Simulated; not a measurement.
**K2Te with Cu replacing K — gradients around a point defect**

Defect: Cu replacing K, neutral cell, 24 atoms; a supercell of K2Te (antifluorite type, Fm-3m) built from an entry of the Crystallography Open Database (COD), with the ions relaxed around the defect (PBE).

Space group F-43m (No. 216); a = 16.3040 Å.

| site | Wyckoff | site symmetry | x | y | z |
| --- | --- | --- | --- | --- | --- |
| Cu | 4a | -43m | 0.5000 | 0.0000 | 0.5000 |
| K2 | 24g | 2.mm | 0.7500 | 0.9977 | 0.7500 |
| K8 | 4b | -43m | 0.0000 | 0.5000 | 0.0000 |
| K9 | 4d | -43m | 0.7500 | 0.7500 | 0.7500 |
| K10 | 24f | 2.mm | 0.0000 | 0.7546 | 0.0000 |
| K16 | 4c | -43m | 0.2500 | 0.2500 | 0.2500 |
| Te17 | 16e | .3m | 0.3844 | 0.1156 | 0.3844 |
| Te20 | 16e | .3m | 0.8748 | 0.8748 | 0.6252 |

One atom of each set is listed; the run and its k-mesh use a cell of 24 atoms with edges of 11.53, 11.53, 11.53 Å.

Level of theory: DFT, PBE, plane waves and PAW, scalar-relativistic, 420 eV cutoff, Γ-centred 2×2×2 k-points, Fermi–Dirac smearing 0.01 eV.

V_zz is the principal component of the electric field gradient with the largest magnitude, η = (V_xx − V_yy)/V_zz and C_Q = eQV_zz/h.

Moments used: Q(63Cu) = -220.0 mb; Q(39K) = 60.30 mb. A dash for C_Q marks nuclei without such a moment.

**Question.** List the sites by distance from the defect with their parameters.

**Answer.** The run is not spin-polarised.

```
site  atoms alike  distance (Å)  to the next image (Å)  V_zz (10²¹ V/m²)     η  C_Q (MHz)
  Cu            1          0.00                  11.53              0.00     –          0
Te17            4          3.27                   9.06              22.5  0.00          –
 K10            6          4.00                   9.15             -0.58  0.76     -0.844
  K2            6          5.76                   5.76             -0.44  0.98     -0.638
Te20            4          6.76                   6.76             -0.50  0.00          –
  K9            1          7.06                   7.06              0.00     –          0
 K16            1          7.06                   7.06              0.00     –          0
  K8            1          8.15                   8.15              0.00     –          0
```

In the pure host every site is cubic and has no gradient, so all of these come from the defect and its images.

The impurity has 4 Te at 3.27 Å.

The defect repeats with the cell of 24 atoms, so it feels its images. K2, Te20, K9, K16 and K8 lie about as near to a second image as to the first, so V_zz and η there (zeros too) aren't those beside a lone defect. The relaxation keeps the site symmetry -43m of the start, so the impurity can't leave its site; a start off the site could end lower. Without spin–orbit coupling the gradients at and beside Te can be off by some per cent, at some sites by more. Where η is near 1 the sign of V_zz means little.

Cost: the run behind this (24 atoms in its input) took 2.5 min of wall time on one thread of Arm Neoverse V2, with a peak memory of 1.6 GiB. The command was `dft run input.yaml --threads 1 --pin off --max-ram 3072MiB --backend cpu --events-out ev --progress --plain --runs-dir out`. The machine was shared with other jobs. The program was a development build.
